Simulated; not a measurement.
# A series in volume scale on MgAu

All results are calculated. Periodic Kohn-Sham DFT of a crystal at fixed atoms, scaled to volume_scale times the given cell; pressure positive in compression, energy less spherical unpolarised free atoms, largest_vzz the field gradient of largest size among the nuclei.

The cell before it is scaled or strained (space group Pm-3m, No. 221):
```
CELL_PARAMETERS angstrom
3.25900 0.00000 0.00000
0.00000 3.25900 0.00000
0.00000 0.00000 3.25900
ATOMIC_POSITIONS crystal
Mg 0.50000 0.50000 0.50000
Au 0.00000 0.00000 0.00000
```

Settings of every row: method all-electron LAPW; functional PBE; relativity scalar; k mesh 11x11x11; filling fermi-dirac; smearing width 0.05 eV; basis error target 1 meV/atom; nucleus gaussian.

Atom start moment: 0 on all atoms.

Limits: no spin-orbit coupling on heavy atoms.

| row | volume scale | V (Å³/atom) | pressure (GPa) | energy less free atoms (eV/atom) |
| --- | --- | --- | --- | --- |
| 1 | 0.9405 | 16.277 | 10.962 | -2.9154 |
| 2 | 0.98 | 16.961 | 6.001 | -2.9512 |
| 3 | 1 | 17.307 | 3.881 | -2.9618 |
| 4 | 1.02 | 17.653 | ? | ? |
| 5 | 1.06 | 18.345 | -1.217 | -2.9695 |

Question: what pressure and energy less free atoms should row 4 give?

Worked fit of pressure. Take u = (V_r/V)^(2/3) − 1 with V_r = 17.134 Å³ an atom, which is twice the finite (Eulerian) strain; such expansions in the strain, on which the Birch-Murnaghan equation of state is built, carry the rest volume and the bulk modulus. The shown rows have u = 0.0348, 0.00679, -0.00668, -0.04451. Least squares give pressure = 4.9118 + 157.969 × u + 455.75 × u² GPa; a straight line predicts inner rows, each left out in turn, worse (root mean square 0.46 against 0.0088 GPa). The rows lie off it by 0.001, -0.004, 0.004, -0.001. The pressure vanishes at u = -0.0345, or V = 18.06 Å³ an atom, and there the bulk modulus at fixed shape and fractions is B = −V dP/dV = (2/3)(1 + u) dP/du = 81.4 GPa. The withheld row has u = -0.0197, so the fit gives 4.9118 + 157.969 × (-0.0197) + 455.75 × (-0.0197)² = 1.977 GPa.

The calculation gave 1.986 GPa. The fit lies 0.009 GPa (0.074 % of the column's range) below it; its largest miss of a shown row is 0.004 GPa.

Worked fit of energy less free atoms. Take u = (V_r/V)^(2/3) − 1 with V_r = 17.134 Å³ an atom, which is twice the finite (Eulerian) strain; such expansions in the strain, on which the Birch-Murnaghan equation of state is built, carry the rest volume and the bulk modulus. The shown rows have u = 0.0348, 0.00679, -0.00668, -0.04451. Least squares give energy less free atoms = −2.95707 + 0.7942 × u + 11.572 × u² eV/atom; a straight line predicts inner rows, each left out in turn, worse (root mean square 0.012 against 0.00012 eV/atom). The rows lie off it by 0.0000, -0.0001, 0.0001, 0.0000. Its lowest point lies at u = -0.0343, or V = 18.06 Å³ an atom, and the curvature there gives the bulk modulus at fixed shape and fractions, B = (4/9)(1 + u)² E″(u)/V = 85.1 GPa. The withheld row has u = -0.0197, so the fit gives −2.95707 + 0.7942 × (-0.0197) + 11.572 × (-0.0197)² = -2.9682 eV/atom.

The calculation gave -2.9681 eV/atom. The fit lies 0.0001 eV/atom (0.18 % of the column's range) below it, one unit of the last digit.

Run times: 5 timed runs behind this (inputs of 2 atoms) took 9.9 to 24 s of wall time each (median 10 s), on one thread (processor not recorded). The program was a development build.
